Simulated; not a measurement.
# Al2O3: properties at the relaxed cell

An exercise on one series of results from a longer session: the logs are not shown, and one member is left open.

Computed with an electronic-structure code (DFT LDA, scalar-relativistic, plane waves, PAW, unless a step's input says otherwise).

## Starting point

Symmetry: R3m, No. 160, trigonal system. The conventional cell has a = 2.988 Å, b = 2.988 Å, c = 17.154 Å, α = 90.00°, β = 90.00°, γ = 120.00°. Al (site symmetry 3m) is surrounded by 6 O at 1.95 to 1.97 Å. Around Al (site symmetry 3m) lie 5 O at 1.73 to 1.94 Å. O (site symmetry 3m) is surrounded by 3 Al at 1.73 Å. O (site symmetry 3m) has 4 Al at 1.91 to 1.97 Å as nearest neighbours. O (site symmetry 3m) is surrounded by 4 Al at 1.94 to 1.95 Å.

Structure file:

```
CELL_PARAMETERS angstrom
1.49411 0.86262 5.71797
-1.49411 0.86262 5.71797
0.00000 -1.72524 5.71797
ATOMIC_POSITIONS crystal
Al 0.80702 0.80702 0.80702
Al 0.30666 0.30666 0.30666
O 0.97186 0.97186 0.97186
O 0.41789 0.41789 0.41789
O 0.19357 0.19357 0.19357
```

It goes back to an entry of the Materials Project, which need not be the stable form.

It is the result of an earlier relaxation at this level (volume 8.84 Å³/atom; gap on the mesh: 4.36 eV).

The first run:

Contents of input.yaml:

```yaml
crystal:
  lattice:
    - [1.4941055289, 0.8626222293, 5.7179742727]
    - [-1.4941055289, 0.8626222293, 5.7179742727]
    - [0.0, -1.7252444586, 5.7179742727]
  atoms:
    - { symbol: Al, position: [0.8070212899, 0.8070212899, 0.8070212899] }
    - { symbol: Al, position: [0.3066584394, 0.3066584394, 0.3066584394] }
    - { symbol: O, position: [0.97186158, 0.97186158, 0.97186158] }
    - { symbol: O, position: [0.4178912124, 0.4178912124, 0.4178912124] }
    - { symbol: O, position: [0.1935664583, 0.1935664583, 0.1935664583] }
basis:
  ecutwfc: 420
kpoints:
  mp_grid: { grid: [12, 12, 12] }
hamiltonian:
  xc: lda
scf:
  occupations: { method: gaussian, width: 0.02 }
  n_extra_bands: 20
output:
  forces: false
  stress: false
  eigenvalues: true
  optics: { e_range: [0, 14], sigma: 0.1, nscf_kmesh: { grid: [18, 18, 18] } }
checkpoint:
  read: start.run
  write: ck
  compress: false
  write_wavefunctions: false
  write_every: 100000
```

Launch:

```console
$ dft run input.yaml --threads 1 --pin off --max-ram 2560MiB --backend cpu --events-out ev --progress --plain --runs-dir out
```

Steps of the session up to this table: Optical spectrum; Volume × 0.97; Point at V/V0 = 1.03; The cell scaled to 0.94 of its volume; The cell scaled to 1.06 of its volume; The cell scaled to 0.91 of its volume; Volume × 1.10; The cell scaled to 0.88 of its volume.

One table of the session follows, with a row left open; its other results are not shown here.

It belongs to the step «Energy against volume». 

```
volume (Å³/atom)  energy above the lowest point (meV/atom)  pressure (GPa)  gap on the mesh (eV)
           7.782                                     115.1           38.65                  5.48
           8.048                                      61.2           26.67                  5.18
           8.313                                      25.8           16.39                  4.90
           8.578                                       6.1            7.57                  4.62
           8.844                                       0.0           -0.01                  4.36
           9.109                                       5.5           -6.53                  4.11
           9.374                                         ?               ?                     ?
           9.728                                      54.9          -18.34                  3.56
```

Q: Estimate the row for volume (Å³/atom) = 9.374 from the others.

Worked estimate for «energy above the lowest point (meV/atom)». A straight line through the neighbours (9.109, 5.5) and (9.728, 54.9) gives 5.5 + (54.9 − 5.5) × (9.374 − 9.109) / (9.728 − 9.109) = 26.6; a parabola fitted to 3 rows on both sides gives 20.4.

The run gave: energy above the lowest point (meV/atom): 21.1; pressure (GPa): -12.13; gap on the mesh (eV): 3.86. In «energy above the lowest point (meV/atom)» the line misses by +5.5 and the parabola by -0.7.

Run times: 9 of the runs behind this (inputs of 5 atoms) needed 60 s to 3.7 min of wall time each (median 95 s), on one thread of Intel Xeon Platinum 8259CL (Skylake/Cascade Lake). Among them: LDA fixed-volume relaxation (7 runs), 60 s to 1.9 min each; LDA cell relaxation, 1.8 min. The times give a sense of scale, and aren't a controlled comparison. The hosts were shared, so the times are rough. The program was a development build.
